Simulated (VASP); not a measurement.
# NbGa3 (I4/mmm) in VASP: equation of state, part 2 of 2

VASP 6.6.1.

## (3) Equation of state, PBE, 15.03 Å³/atom (volume scaled by 0.96)

File INCAR:

```
PREC = Accurate
ENCUT = 520
EDIFF = 1E-7
ISMEAR = -1
SIGMA = 0.05
LREAL = False
LASPH = True
NELM = 60
ALGO = Normal
ISIF = 2
LWAVE = False
LCHARG = False
GGA = PE
NBANDS = 34
```

File KPOINTS:

```
regular mesh
0
Gamma
  10 10 10
```

File POSCAR:

```
NbGa3
1.0
   -1.8708684796      1.8708684796      4.2936258972
    1.8708684796     -1.8708684796      4.2936258972
    1.8708684796      1.8708684796     -4.2936258972
Nb Ga
1 3
Direct
    0.0000000000      0.0000000000      0.0000000000
    0.2500000000      0.7500000000      0.5000000000
    0.7500000000      0.2500000000      0.5000000000
    0.5000000000      0.5000000000      0.0000000000
```

Potentials or basis: VASP PAW PBE potentials, release 64 (Nb_sv, Ga_d).

On the command line:

```
> cat potpaw_PBE.64/Nb_sv/POTCAR potpaw_PBE.64/Ga_d/POTCAR > POTCAR
> mpirun -np 1 vasp_std > vasp.out
```

Wall time 3.5 min (1 thread of AMD EPYC 9R45 (Zen 5), shared host); peak memory 0.32 GiB.

Results (log left out):

```yaml
Free_energy: -20.0118 eV
Pressure: 9.9 GPa
Band_gap_on_the_k_mesh: none (metal or under the smearing width)
```

## (4) Equation of state, PBE, 15.34 Å³/atom (volume scaled by 0.98)

File INCAR:

```
PREC = Accurate
ENCUT = 520
EDIFF = 1E-7
ISMEAR = -1
SIGMA = 0.05
LREAL = F
LASPH = T
NELM = 80
ALGO = Normal
ISIF = 2
LWAVE = F
LCHARG = F
GGA = PE
NBANDS = 34
```

File KPOINTS:

```
Automatic mesh
0
Gamma
  10 10 10
```

File POSCAR:

```
NbGa3
1.0
   -1.8837714286      1.8837714286      4.3232380460
    1.8837714286     -1.8837714286      4.3232380460
    1.8837714286      1.8837714286     -4.3232380460
Nb Ga
1 3
Direct
    0.0000000000      0.0000000000      0.0000000000
    0.2500000000      0.7500000000      0.5000000000
    0.7500000000      0.2500000000      0.5000000000
    0.5000000000      0.5000000000      0.0000000000
```

On the command line:

```
> cat potpaw_PBE.64/Nb_sv/POTCAR potpaw_PBE.64/Ga_d/POTCAR > POTCAR
> mpirun -np 1 vasp_std > vasp.out
```

Run time: 3.6 min. Hardware: 1 thread of AMD EPYC 9R45 (Zen 5), shared host; peak memory 0.32 GiB.

The run converged. Its results:

* Free energy: -20.0771 eV
* Pressure: 6.7 GPa
* Band gap on the k mesh: none (metal or under the smearing width)

## (5) Equation of state, PBE, 15.97 Å³/atom (volume scaled by 1.02)

File INCAR:

```
PREC = Accurate ; ENCUT = 520
EDIFF = 1E-7 ; ISMEAR = -1
SIGMA = 0.05 ; LREAL = F
LASPH = T ; NELM = 80
ALGO = Normal ; ISIF = 2
LWAVE = F ; LCHARG = F
GGA = PE ; NBANDS = 34
```

KPOINTS is that of step 4.

File POSCAR:

```
NbGa3
1.0
   -1.9090599687      1.9090599687      4.3812750122
    1.9090599687     -1.9090599687      4.3812750122
    1.9090599687      1.9090599687     -4.3812750122
Nb Ga
1 3
Direct
    0.0000000000      0.0000000000      0.0000000000
    0.2500000000      0.7500000000      0.5000000000
    0.7500000000      0.2500000000      0.5000000000
    0.5000000000      0.5000000000      0.0000000000
```

On the command line:

```
> cat potpaw_PBE.64/Nb_sv/POTCAR potpaw_PBE.64/Ga_d/POTCAR > POTCAR
> mpirun -np 1 vasp_std > vasp.out
```

Wall time 3.7 min (1 thread of AMD EPYC 9R45 (Zen 5), shared host); peak memory 0.33 GiB.

The run converged. Its results:

```
Free energy            : -20.1370 eV
Pressure               : 1.1 GPa
Band gap on the k mesh : none (metal or under the smearing width)
```

## (6) Equation of state, PBE, 16.28 Å³/atom (volume scaled by 1.04)

File INCAR:

```
SYSTEM = NbGa3
PREC = Accurate
ENCUT = 520
EDIFF = 1E-7
ISMEAR = -1
SIGMA = 0.05
LREAL = .FALSE.
LASPH = .TRUE.
NELM = 60
ALGO = Normal
ISIF = 2
LWAVE = .FALSE.
LCHARG = .FALSE.
GGA = PE
NBANDS = 34
```

File KPOINTS:

```
Automatic mesh
0
G
  10 10 10
  0 0 0
```

File POSCAR:

```
NbGa3
1.0
   -1.9214568093      1.9214568093      4.4097256472
    1.9214568093     -1.9214568093      4.4097256472
    1.9214568093      1.9214568093     -4.4097256472
Nb Ga
1 3
Direct
    0.0000000000      0.0000000000      0.0000000000
    0.2500000000      0.7500000000      0.5000000000
    0.7500000000      0.2500000000      0.5000000000
    0.5000000000      0.5000000000      0.0000000000
```

Potentials or basis: VASP PAW PBE potentials, release 64 (Nb_sv, Ga_d).

On the command line:

```
> cat potpaw_PBE.64/Nb_sv/POTCAR potpaw_PBE.64/Ga_d/POTCAR > POTCAR
> mpirun -np 1 vasp_std > vasp.out
```

Wall time 3.7 min (1 thread of AMD EPYC 9R45 (Zen 5), shared host); peak memory 0.33 GiB.

Results (log left out):

```yaml
Free_energy: -20.1366 eV
Pressure: -1.3 GPa
Band_gap_on_the_k_mesh: none (metal or under the smearing width)
```

## (7) Equation of state, PBE, 16.59 Å³/atom (volume scaled by 1.06)

File INCAR:

```
SYSTEM = NbGa3
PREC = Accurate
ENCUT = 520
EDIFF = 1E-7
ISMEAR = -1
SIGMA = 0.05
LREAL = .False.
LASPH = .True.
NELM = 60
ALGO = Normal
ISIF = 2
LWAVE = .False.
LCHARG = .False.
GGA = PE
NBANDS = 34
```

File KPOINTS:

```
regular mesh
0
Gamma
  10 10 10
  0 0 0
```

File POSCAR:

```
NbGa3
1.0
   -1.9336957177      1.9336957177      4.4378138290
    1.9336957177     -1.9336957177      4.4378138290
    1.9336957177      1.9336957177     -4.4378138290
Nb Ga
1 3
Direct
    0.0000000000      0.0000000000      0.0000000000
    0.2500000000      0.7500000000      0.5000000000
    0.7500000000      0.2500000000      0.5000000000
    0.5000000000      0.5000000000      0.0000000000
```

Potentials or basis: VASP PAW PBE potentials, release 64 (Nb_sv, Ga_d).

On the command line:

```
> cat potpaw_PBE.64/Nb_sv/POTCAR potpaw_PBE.64/Ga_d/POTCAR > POTCAR
> mpirun -np 1 vasp_std > vasp.out
```

OUTCAR:

```text
SYSTEM = NbGa3
   PREC = Accurate
   ENCUT = 520
   EDIFF = 1E-7
   ISMEAR = -1
   LREAL = .False.
   LASPH = .True.
   NELM = 60
   ISIF = 2
   GGA = PE

 Found    102 irreducible k-points:

 Following reciprocal coordinates:
            Coordinates               Weight
  0.000000  0.000000  0.000000      1.000000
  0.100000  0.000000 -0.000000      8.000000
  0.200000  0.000000 -0.000000      8.000000
  0.300000 -0.000000  0.000000      8.000000
[... 82 lines left out ...]
      6      -6.7775      2.00000
[... 211 lines left out ...]
     33      13.3004      0.00000
     34      16.5212      0.00000

 [... further k-points ...]
[... 5 lines left out ...]
  --------------------------------------------------------------------------------------
  -------------------------------------------------------------------------------------
  Total       -1.5115988     -1.5115988     -1.2007876      0.0000000      0.0000000     -0.0000000
  in kB      -36.4873033    -36.4873033    -28.9848749      0.0000000      0.0000000     -0.0000000
  external PRESSURE =     -33.9864938 kB  Pullay stress =       0.0000000 kB

 VOLUME and BASIS-vectors are now :
 -----------------------------------------------------------------------------
  energy-cutoff  :      520.00
  volume of cell :       66.38
      direct lattice vectors                 reciprocal lattice vectors
    -1.933695718  1.933695718  4.437813829     0.000000000  0.258572223  0.112668088
     1.933695718 -1.933695718  4.437813829     0.258572223  0.000000000  0.112668088
     1.933695718  1.933695718 -4.437813829     0.258572223  0.258572223  0.000000000

 POSITION                                       TOTAL-FORCE (eV/Angst)
 -----------------------------------------------------------------------------------
      0.00000      0.00000      0.00000        -0.000000     -0.000000     -0.000000
      1.93370      0.00000      2.21891         0.000000      0.000000     -0.000000
      0.00000      1.93370      2.21891         0.000000     -0.000000      0.000000
      0.00000      0.00000      4.43781        -0.000000     -0.000000     -0.000000
 -----------------------------------------------------------------------------------
    total drift:                               -0.000000     -0.000000      0.000000

  FREE ENERGIE OF THE ION-ELECTRON SYSTEM (eV)
  ---------------------------------------------------
  free  energy   TOTEN  =       -20.1184955751 eV

  energy  without entropy=      -20.1123905908  energy(sigma->0) =      -20.11544308
```

Wall time 4.1 min (1 thread of AMD EPYC 9R45 (Zen 5), shared host); peak memory 0.34 GiB.

Results:

```yaml
Free_energy: -20.1185 eV
Pressure: -3.4 GPa
Band_gap_on_the_k_mesh: none (metal or under the smearing width)
```

## (8) Equation of state, PBE

Potentials or basis: VASP PAW PBE potentials, release 64 (Nb_sv, Ga_d).

This step only gathers the single runs of the series.

What came out:

- Equilibrium volume: 16.11 Å³/atom
- Bulk modulus at fixed shape and positions: 122 GPa
- Pressure derivative of the bulk modulus: 4.6

Energy against volume, from the lowest point:
| volume (Å³/atom) | energy (meV/atom) |
| --- | --- |
| 14.715 | 54.44 |
| 15.028 | 31.31 |
| 15.341 | 14.99 |
| 15.655 | 4.77 |
| 15.968 | 0.00 |
| 16.281 | 0.12 |
| 16.594 | 4.64 |

Caveat: the cell was scaled at fixed shape and fractional positions, which overstates the stiffness of a crystal with free parameters, most of all of layers and chains.
